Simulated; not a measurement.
# CrSBr (Pmmn): a series of runs

The runs below take CrSBr through single point, with PBEsol.

Everything below comes from runs of the program. Logs are shortened: lines on timing, memory, paths and dates and some standing lists are left out, and cuts for length are marked.

## (1) Starting point

It takes space group Pmmn (No. 59, orthorhombic). The conventional cell has a = 3.540 Å, b = 4.755 Å, c = 8.394 Å, α = 90.00°, β = 90.00°, γ = 90.00°. Br (site symmetry mm2) is surrounded by 2 Cr at 2.51 Å. Around Cr (site symmetry mm2) lie 4 S at 2.39 to 2.42 Å and 2 Br at 2.51 Å. S (site symmetry mm2) has 4 Cr at 2.39 to 2.42 Å as nearest neighbours.

The cell is a database's computed one.

## (2) Single point, PBEsol, collinear spin, ferromagnetic start

Input file input.yaml:

```yaml
crystal:
  lattice:
    - [3.54045614, 0.0, 0.0]
    - [0.0, 4.75547185, 0.0]
    - [0.0, 0.0, 8.39404235]
  atoms:
    - { symbol: Br, position: [0.5, 0.5, 0.33404214] }
    - { symbol: Br, position: [0.0, 0.0, 0.66595786] }
    - { symbol: Cr, position: [0.0, 0.5, 0.1212566], spin: 4.5 }
    - { symbol: Cr, position: [0.5, 0.0, 0.8787434], spin: 4.5 }
    - { symbol: S, position: [0.0, 0.0, 0.07049857] }
    - { symbol: S, position: [0.5, 0.5, 0.92950143] }
hamiltonian:
  xc: pbesol
  pseudopotentials: { kind: paw }
magnetization:
  spin_polarized: true
  initial_magnetization: 9.0
  spin_locking: { lock_magnetization: hard }
kpoints:
  mp_grid: { grid: [6, 5, 3] }
scf:
  occupations: { method: fermi_dirac, width: 0.05 }
  lower_state_search: "off"
output:
  forces: true
  stress: true
  eigenvalues: true
  write_density: true
  write_potential: true
  elf: true
  volumetric_format: npy
```

Potentials or basis: built-in PAW.

Started as:

```console
$ dft run input.yaml --threads 2 --pin off --max-ram 5632MiB --backend cpu --events-out ev --progress --plain --runs-dir out
```

The log of the run:

```text
Warning: output.stress: scf.convergence.dr2_threshold = 1e-7 eV (the SCF's general default) is looser than the 6e-10 eV advised for a printed stress (1e-10 eV for each atom of the cell: 6). What an SCF threshold leaves in a stress goes as its square root, and in the free energy as the threshold itself, and one threshold admits the most on a small cell: of the crystals measured, under no hybrid functional and no lock of the moments, on runs that ended without the residual-converged pass, on stresses that held no estimate of that error, the worst erred by over 100 MPa in a component at 1e-7 eV an atom and by under 5 at 1e-10. Set scf.convergence.dr2_threshold to 6e-10 eV or tighter. The threshold is an SCF's pass mark: one that does not reach it within its budget of iterations ends unconverged, or closes short of it on a stop that the run arms, and scf.convergence.dr2_threshold's page says what that costs each kind of run
Warning: RAYON_NUM_THREADS=2 ignored (pool sized by the plan → 2); use --threads N
Engine: dft, aarch64-unknown-linux-gnu
Pseudopotentials: kind: paw
Pseudopotential: Br, paw, valence charge 7, recommended cutoff 420 eV (normal), Br.paw
Pseudopotential: Cr, paw, valence charge 14, recommended cutoff 420 eV (normal), Cr.paw
Pseudopotential: S, paw, valence charge 6, recommended cutoff 420 eV (normal), S.paw
Functional definition: PBEsol
  exchange = pbesol_x
  correlation = pbesol_c
Crystal: 6 atoms, lattice volume = 141.327 Å³
Basis set: ecut = 420 eV, 2721 PW (Γ), exchange–correlation on 48×64×120 points (8 copies of the dense FFT grid, shifted against one another)
Bands: 38, of which v1, the nominal top of the filled ones, is band 27 counted from 1 (26 counted from 0)
Symmetry: 8 space group operations
Space group: Pmmn (ITA 59), of the structure as read, at distance tolerance 5.2e-5 Å
Magnetic group: BNS 59.405 (UNI 503), of the structure as read, at distance tolerance 5.2e-5 Å
k-points: 24 of 90
Non-local potential: Br, projectors of the file, l = 0: 2, l = 1: 2, l = 2: 2
Non-local potential: Cr, projectors of the file, l = 0: 3, l = 1: 2, l = 2: 3, l = 3: 1
Non-local potential: S, projectors of the file, l = 0: 2, l = 1: 2, l = 2: 2
PAW form: soft (Blöchl's): semilocal exchange-correlation on the pseudo side does not see the compensation charge
PAW frozen core: Br, regenerated for the run's functional, and the local potential with it (the file was generated under x = pbe(κ = 0.804, μ = 0.2195149727645171), c = pbe(β = 0.06672455060314922))
PAW frozen core: Cr, regenerated for the run's functional, and the local potential with it (the file was generated under x = pbe(κ = 0.804, μ = 0.2195149727645171), c = pbe(β = 0.06672455060314922))
PAW frozen core: S, regenerated for the run's functional, and the local potential with it (the file was generated under x = pbe(κ = 0.804, μ = 0.2195149727645171), c = pbe(β = 0.06672455060314922))
PAW one-centre angular grid: Br, 110 points (default); XC on 64 Gauss nodes
PAW one-centre angular grid: Cr, 590 points (default); XC on 64 Gauss nodes
PAW one-centre angular grid: S, 110 points (default); XC on 64 Gauss nodes
Initial density: superposition of atomic densities (chi_scale 0.1, normalization cell, long waves kept (reshape's long-wave potential 0.92 eV rms))
Starting moments: Σ|m| = 9 μB on 2 of 6 sites
Initial wavefunctions: pseudopotential atomic-orbital guess
Functional: x = pbesol(κ = 0.804, μ = 0.12345679012345678), c = pbesol(β = 0.046)
SCF iter   1: F=—  HF=-13950.076012 eV  |F-HF|=—  |Δ(HF+E_count)|=         —  Δρ=8.80e-2 (↑3.91e-2 ↓8.80e-2)  dr2=8.53e1  dr2_m=2.18e0  M=9.000 μB ∫|m|=9.034 μB  β_m=0.30  ethr=3.10e-3  ⟨swp⟩=10.3  Hψ=9699  notcnv=0
preconditioner: auto → Kerker (q_TF=auto, 2.324 Å⁻¹)  [metal: Δε(μ)=0.011 eV  Ē_g=9.311 eV  σ=0.050 eV  W_gap=0.06  n_scr=30 (ndim 8)  ℏωp=19.3 eV  f_vac=0.092  D(μ)=8.04/eV (n_scr^D=78)]
spin=Collinear: Kerker preconditioning applied to the charge; magnetization (m = ρ↑ − ρ↓) channel mixes plain (no charge-response kernel on spin).
SCF iter   2: F=—  HF=-13945.213487 eV  |F-HF|=—  |Δ(HF+E_count)|=    4.86e0  Δρ=5.51e-2 (↑5.51e-2 ↓4.43e-2)  dr2=2.59e1  dr2_m=2.43e0  M=9.000 μB ∫|m|=9.011 μB  β_m=0.41  ethr=3.10e-3  ⟨swp⟩=3.2  Hψ=4180  notcnv=0  defer=78
SCF iter   3: F=—  HF=-13943.345674 eV  |F-HF|=—  |Δ(HF+E_count)|=    1.87e0  Δρ=2.78e-2 (↑1.19e-2 ↓2.78e-2)  dr2=1.23e1  dr2_m=2.52e-1  M=9.000 μB ∫|m|=9.015 μB  β_m=0.42  ethr=3.10e-3  ⟨swp⟩=3.5  Hψ=4107  notcnv=0  defer=92
SCF iter   4: F=—  HF=-13942.086632 eV  |F-HF|=—  |Δ(HF+E_count)|=    1.26e0  Δρ=1.38e-2 (↑1.09e-2 ↓1.38e-2)  dr2=2.15e0  dr2_m=6.28e-2  M=9.000 μB ∫|m|=9.003 μB  β_m=0.71  ethr=3.10e-3  ⟨swp⟩=3.2  Hψ=3219  notcnv=0  defer=92
SCF iter   5: F=—  HF=-13941.767431 eV  |F-HF|=—  |Δ(HF+E_count)|=   3.19e-1  Δρ=6.84e-3 (↑6.84e-3 ↓5.77e-3)  dr2=7.90e-1  dr2_m=1.28e-2  M=9.000 μB ∫|m|=9.003 μB  β_m=0.71  ethr=3.10e-3  ⟨swp⟩=2.9  Hψ=3289  notcnv=0  defer=91
SCF iter   6: F=—  HF=-13941.646388 eV  |F-HF|=—  |Δ(HF+E_count)|=   1.21e-1  Δρ=3.42e-3 (↑3.42e-3 ↓3.19e-3)  dr2=8.50e-2  dr2_m=7.99e-3  M=9.000 μB ∫|m|=9.003 μB  β_m=0.86  ethr=1.46e-3  ⟨swp⟩=3.2  Hψ=2633  notcnv=0  defer=92
SCF iter   7: F=—  HF=-13941.663927 eV  |F-HF|=—  |Δ(HF+E_count)|=   1.75e-2  Δρ=2.69e-3 (↑9.20e-4 ↓2.69e-3)  dr2=4.92e-2  dr2_m=2.74e-3  M=9.000 μB ∫|m|=9.003 μB  β_m=0.93  ethr=1.57e-4  ⟨swp⟩=2.1  Hψ=3301  notcnv=0  defer=91
SCF iter   8: F=—  HF=-13941.668686 eV  |F-HF|=—  |Δ(HF+E_count)|=   4.76e-3  Δρ=7.19e-4 (↑7.19e-4 ↓3.52e-4)  dr2=2.77e-3  dr2_m=9.02e-5  M=9.000 μB ∫|m|=9.002 μB  β_m=0.96  ethr=9.11e-5  ⟨swp⟩=2.3  Hψ=2546  notcnv=0  defer=91
SCF iter   9: F=—  HF=-13941.669428 eV  |F-HF|=—  |Δ(HF+E_count)|=   7.42e-4  Δρ=2.40e-4 (↑1.92e-4 ↓2.40e-4)  dr2=1.26e-4  dr2_m=3.84e-5  M=9.000 μB ∫|m|=9.002 μB  β_m=0.98  ethr=5.14e-6  ⟨swp⟩=2.0  Hψ=2455  notcnv=0  defer=91
SCF iter  10: F=—  HF=-13941.669580 eV  |F-HF|=—  |Δ(HF+E_count)|=   1.52e-4  Δρ=8.56e-5 (↑4.05e-5 ↓8.56e-5)  dr2=4.58e-5  dr2_m=2.46e-6  M=9.000 μB ∫|m|=9.002 μB  β_m=0.99  ethr=2.33e-7  ⟨swp⟩=2.1  Hψ=2594  notcnv=0  defer=91
SCF iter  11: F=—  HF=-13941.669582 eV  |F-HF|=—  |Δ(HF+E_count)|=   1.48e-6  Δρ=2.45e-5 (↑2.45e-5 ↓1.67e-5)  dr2=2.23e-6  dr2_m=1.08e-7  M=9.000 μB ∫|m|=9.002 μB  β_m=0.92  ethr=8.49e-8  ⟨swp⟩=2.1  Hψ=2396  notcnv=0  defer=91
SCF iter  12: F=—  HF=-13941.669583 eV  |F-HF|=—  |Δ(HF+E_count)|=   1.71e-6  Δρ=4.43e-6 (↑4.43e-6 ↓3.96e-6)  dr2=1.19e-7  dr2_m=5.46e-9  M=9.000 μB ∫|m|=9.002 μB  β_m=0.96  ethr=4.13e-9  ⟨swp⟩=2.1  Hψ=2634  notcnv=0  defer=91
SCF iter  13: F=-13941.669583 eV  HF=-13941.669583 eV  |F-HF|=1.65e-8  |Δ(HF+E_count)|=   2.35e-7  Δρ=1.48e-6 (↑1.48e-6 ↓1.13e-6)  dr2=2.02e-8  dr2_m=4.06e-10  M=9.000 μB ∫|m|=9.002 μB  ethr=1.85e-10  ⟨swp⟩=16.4  Hψ=14604  notcnv=0
SCF 1 converged in 13 iterations: F = -13941.669583 eV  dr2 = 2.02e-8
SCF converged after 13 iterations
Stability checked in part: among states of this total moment the steps that led to this state did not find it unstable. No probe was made; neither looks for a lower state of another moment (fixed_total_moment; see scf.lower_state_search)
Magnetization: 9.0000 μB (31.5000 up, 22.5000 down)
Absolute magnetization: 9.0000 μB (∫|ρ↑−ρ↓|, with the PAW one-centre terms)
Spin contamination: 0.0622 ħ² per cell (⟨S²⟩ above its minimum at these occupations)
Per-site moments (μB) at R_I (Å): [(0.20130068460819822, 1.0373346386238878), (0.20130068460819817, 1.0373346386238878), (3.1740806695936024, 0.9869464738661129), (3.174080669593602, 0.9869464738661129), (0.32591504415413225, 0.9869464738661129), (0.3259150441541326, 0.9869464738661129)]
Free energy (F): -13941.669583 eV
Harris-Foulkes:  -13941.669583 eV  (|F-HF|=1.65e-8)
Internal energy: -13941.613850 eV  (E = F + TS)
E sigma→0 (E₀):  -13941.641717 eV
Entropy (-TS):   -0.055734 eV (-9.289 meV/atom)
Fermi energy:    5.681884 (↑ 7.363551, ↓ 4.000217) eV
--- Per-component energies (eV) ---
  E_band       = -660.125588
  E_kinetic    = 1166.689414
  E_local      = -6864.328194  (includes V_loc(G=0)·N_el)
  E_nonlocal   = 372.444354
  E_hartree    = 2960.606526
  E_xc         = -988.147904
  E_vxc        = -731.820640  (∫ρ·V_xc dr)
  E_paw        = -7918.256678  (= ΣΔE_a)
  E_vpaw       = -524.318901  (= ΣTr[D̂ρ^β])
  E_aug_tail   = 0.000747  (compensation charges beyond the density's cutoff)
  E_ewald      = -2671.250551
  E_core_change = 0.628438  (= ΣΔE_core)
  E_smearing   = -0.055734  (= −TS)
  E_closure    = 0.000000  (closes the sum)
  Σ components = -13941.669583   (vs F -13941.669583, Δ=0.00e0)
--- Forces (eV/Å), atoms counted from 1 ---
  atom   1  Br     0.00000000     0.00000000     0.09926604
  atom   2  Br     0.00000000     0.00000000    -0.09926604
  atom   3  Cr     0.00000000     0.00000000     0.45677586
  atom   4  Cr     0.00000000     0.00000000    -0.45677586
  atom   5  S      0.00000000     0.00000000     0.69475019
  atom   6  S      0.00000000     0.00000000    -0.69475019
  max |Σ_I F_I| component: 0.00e0 eV/Å
--- Stress (GPa, compression-positive) ---
        3.795783       0.000000       0.000000
        0.000000       2.952623       0.000000
        0.000000       0.000000       2.189344
  P = ⅓ Tr σ = 2.9792 GPa (29.792 kbar)
--- Band table (eV; the first three rows and the last of 48) ---
  k-point 0 ↑: bands = ["-65.9731", "-65.9717", "-37.5173", "-37.5118", "-37.5100", "-37.5012", "-37.4558", "-37.4440", "-9.7908", "-9.4963", "-8.4196", "-6.8184", "-0.0275", "0.3610", "1.0416", "1.7832", "2.4780", "2.4799", "2.4942", "2.5981", "3.1413", "3.8720", "4.4356", "4.5379", "4.7149", "4.8928", "4.9056", "5.3517", "5.7650", "5.9741", "6.3979", "6.5273", "7.5855", "7.6585", "9.9997", "10.2075", "12.1379", "12.6527"]
  k-point 1 ↑: bands = ["-65.9731", "-65.9717", "-37.5173", "-37.5118", "-37.5100", "-37.5012", "-37.4558", "-37.4440", "-9.7269", "-9.5801", "-8.3973", "-6.8183", "-0.0243", "0.2104", "1.2850", "1.7876", "2.3155", "2.4370", "2.6344", "2.8111", "3.2228", "3.4454", "4.3977", "4.4760", "4.7150", "4.8948", "4.9288", "5.3516", "5.6632", "6.0872", "6.4428", "6.5106", "7.5973", "7.6754", "10.4523", "10.6850", "11.9017", "12.2132"]
  k-point 2 ↑: bands = ["-65.9729", "-65.9718", "-37.5167", "-37.5123", "-37.5094", "-37.5024", "-37.4546", "-37.4452", "-9.7365", "-9.5033", "-8.2843", "-6.9654", "-0.3336", "0.7393", "0.8381", "1.8268", "2.3581", "2.4014", "2.4947", "2.6276", "3.1795", "3.4954", "3.8097", "3.9771", "4.9344", "5.0242", "5.2530", "5.4243", "5.5620", "5.6722", "7.1568", "7.5045", "7.6618", "7.7449", "10.5338", "10.6864", "11.9522", "12.1710"]
  k-point 23 ↓: bands = ["-62.5216", "-62.5216", "-34.1845", "-34.1845", "-34.1133", "-34.1133", "-33.9895", "-33.9895", "-8.9369", "-8.9369", "-6.6518", "-6.6518", "0.1791", "0.1791", "1.4741", "1.4741", "2.2390", "2.2390", "3.0060", "3.0060", "3.2221", "3.2221", "3.8398", "3.8398", "8.0740", "8.0740", "8.6059", "8.6059", "8.8418", "8.8418", "9.9089", "9.9089", "10.1367", "10.1367", "12.1880", "12.1880", "13.0575", "13.0575"]
```

It took 15 s on 2 threads of Arm Neoverse V1, shared host; peak memory 0.52 GiB.

What came out:

| Quantity | Value |
| --- | --- |
| Free energy | -13941.6696 eV |
| Pressure | 3.0 GPa |
| Largest force | 0.695 eV/Å |
| Net moment | 9.00 μB per cell |
| Absolute moment | 9.00 μB per cell |
| Site moments | Br +0.20; Cr +3.17; S +0.33 μB |

Forces in eV/Å, atoms in the order of the input:
```
Br   0.000  0.000  0.099
Br   0.000  0.000 -0.099
Cr   0.000  0.000  0.457
Cr   0.000  0.000 -0.457
S    0.000  0.000  0.695
S    0.000  0.000 -0.695
```

Stress tensor (GPa, compression positive):
```
3.80 0.00 0.00
0.00 2.95 0.00
0.00 0.00 2.19
```

Caveat: the total moment is fixed, so each spin has its own Fermi level; only a ferromagnetic start was run, and an antiferromagnetic order may lie lower in energy; the PAW data sets come from PBE, with cores solved anew for the run's functional, which leaves a small shift of forces and pressure; the thresholds are loose for stress.

## (3) Single point, PBEsol, collinear spin, ferromagnetic start

Input file input.yaml:

```yaml
crystal:
  lattice:
    - [3.54045614, 0.0, 0.0]
    - [0.0, 4.75547185, 0.0]
    - [0.0, 0.0, 8.39404235]
  atoms:
    - { symbol: Br, position: [0.5, 0.5, 0.33404214] }
    - { symbol: Br, position: [0.0, 0.0, 0.66595786] }
    - { symbol: Cr, position: [0.0, 0.5, 0.1212566], spin: 6.0 }
    - { symbol: Cr, position: [0.5, 0.0, 0.8787434], spin: 6.0 }
    - { symbol: S, position: [0.0, 0.0, 0.07049857] }
    - { symbol: S, position: [0.5, 0.5, 0.92950143] }
hamiltonian:
  xc: pbesol
  pseudopotentials: { kind: paw }
magnetization:
  spin_polarized: true
  initial_magnetization: 12.0
  spin_locking: { lock_magnetization: hard }
kpoints:
  mp_grid: { grid: [6, 5, 3] }
scf:
  occupations: { method: fermi_dirac, width: 0.05 }
  lower_state_search: "off"
output:
  forces: true
  stress: true
  eigenvalues: true
```

Potentials or basis: built-in PAW.

Started as:

```console
$ dft run input.yaml --threads 2 --pin off --max-ram 5632MiB --backend cpu --events-out ev --progress --plain --runs-dir out
```

The log of the run:

```text
Warning: output.stress: scf.convergence.dr2_threshold = 1e-7 eV (the SCF's general default) is looser than the 6e-10 eV advised for a printed stress (1e-10 eV for each atom of the cell: 6). What an SCF threshold leaves in a stress goes as its square root, and in the free energy as the threshold itself, and one threshold admits the most on a small cell: of the crystals measured, under no hybrid functional and no lock of the moments, on runs that ended without the residual-converged pass, on stresses that held no estimate of that error, the worst erred by over 100 MPa in a component at 1e-7 eV an atom and by under 5 at 1e-10. Set scf.convergence.dr2_threshold to 6e-10 eV or tighter. The threshold is an SCF's pass mark: one that does not reach it within its budget of iterations ends unconverged, or closes short of it on a stop that the run arms, and scf.convergence.dr2_threshold's page says what that costs each kind of run
Warning: RAYON_NUM_THREADS=2 ignored (pool sized by the plan → 2); use --threads N
[... 7 set-up lines as earlier in the session ...]
[... 76 lines left out ...]
  atom   6  S      0.00000000     0.00000000    -1.42041839
  max |Σ_I F_I| component: 0.00e0 eV/Å
--- Stress (GPa, compression-positive) ---
       13.337925       0.000000       0.000000
        0.000000       8.169005       0.000000
        0.000000       0.000000       9.353749
  P = ⅓ Tr σ = 10.2869 GPa (102.869 kbar)
--- Band table (eV; the first three rows and the last of 48) ---
  k-point 0 ↑: bands = ["-64.7310", "-64.7294", "-36.3961", "-36.3830", "-36.2784", "-36.2733", "-36.2684", "-36.2671", "-10.0055", "-9.6780", "-8.8420", "-7.3475", "-0.2654", "0.2057", "0.9391", "1.6528", "2.2095", "2.3534", "2.4031", "2.5368", "3.0333", "3.6929", "4.1024", "4.2223", "5.4961", "5.5402", "5.8201", "6.2747", "6.5170", "6.6149", "6.8857", "7.2030", "8.0603", "8.0884", "9.8660", "10.0972", "12.2195", "12.5792", "12.6089", "13.1248"]
  k-point 1 ↑: bands = ["-64.7310", "-64.7294", "-36.3961", "-36.3830", "-36.2784", "-36.2733", "-36.2684", "-36.2671", "-9.9403", "-9.7703", "-8.8128", "-7.3474", "-0.2618", "0.0725", "1.1482", "1.6545", "2.1235", "2.4000", "2.4883", "2.6848", "3.1253", "3.2451", "4.0396", "4.1651", "5.4962", "5.5692", "5.8262", "6.2745", "6.4446", "6.7046", "6.9627", "7.1726", "8.0302", "8.1402", "10.3592", "10.5539", "11.8402", "12.1420", "12.6574", "12.7685"]
  k-point 2 ↑: bands = ["-64.7308", "-64.7296", "-36.3954", "-36.3848", "-36.2773", "-36.2727", "-36.2692", "-36.2677", "-9.9422", "-9.6847", "-8.7209", "-7.4877", "-0.5484", "0.5783", "0.6771", "1.7160", "2.2069", "2.3801", "2.4455", "2.4491", "3.0735", "3.2280", "3.6039", "3.8532", "5.6552", "5.8091", "5.9055", "6.2499", "6.3233", "6.4725", "7.8090", "7.8641", "8.1431", "8.1649", "10.4262", "10.5727", "11.7515", "12.0750", "12.5421", "13.4500"]
  k-point 23 ↓: bands = ["-60.8792", "-60.8792", "-32.6738", "-32.6738", "-32.4577", "-32.4577", "-32.4211", "-32.4211", "-8.8972", "-8.8972", "-6.5200", "-6.5200", "0.3842", "0.3842", "1.6172", "1.6172", "2.4063", "2.4063", "3.2118", "3.2118", "3.4387", "3.4387", "4.0190", "4.0190", "9.0083", "9.0083", "9.5726", "9.5726", "10.0839", "10.0839", "11.0222", "11.0222", "11.3573", "11.3573", "12.4069", "12.4069", "13.3977", "13.3977", "14.1918", "14.1918"]
```

Wall time 15 s (2 threads of Arm Neoverse V1, shared host); peak memory 0.52 GiB.

What came out:

* Free energy: -13935.7585 eV
* Pressure: 10.3 GPa
* Largest force: 1.420 eV/Å
* Net moment: 12.00 μB per cell
* Absolute moment: 12.00 μB per cell
* Site moments: Br +0.39; Cr +3.59; S +0.77 μB

Forces on the atoms (eV/Å):
```
Br   0.000  0.000  0.964
Br   0.000  0.000 -0.964
Cr   0.000  0.000  0.791
Cr   0.000  0.000 -0.791
S    0.000  0.000  1.420
S    0.000  0.000 -1.420
```

Caveat: the total moment is fixed, so each spin has its own Fermi level; only a ferromagnetic start was run, and an antiferromagnetic order may lie lower in energy; the PAW data sets come from PBE, with cores solved anew for the run's functional, which leaves a small shift of forces and pressure; forces of over 1 eV/Å show positions far from the minimum, so gaps and moduli don't describe the material at rest; the thresholds are loose for stress.
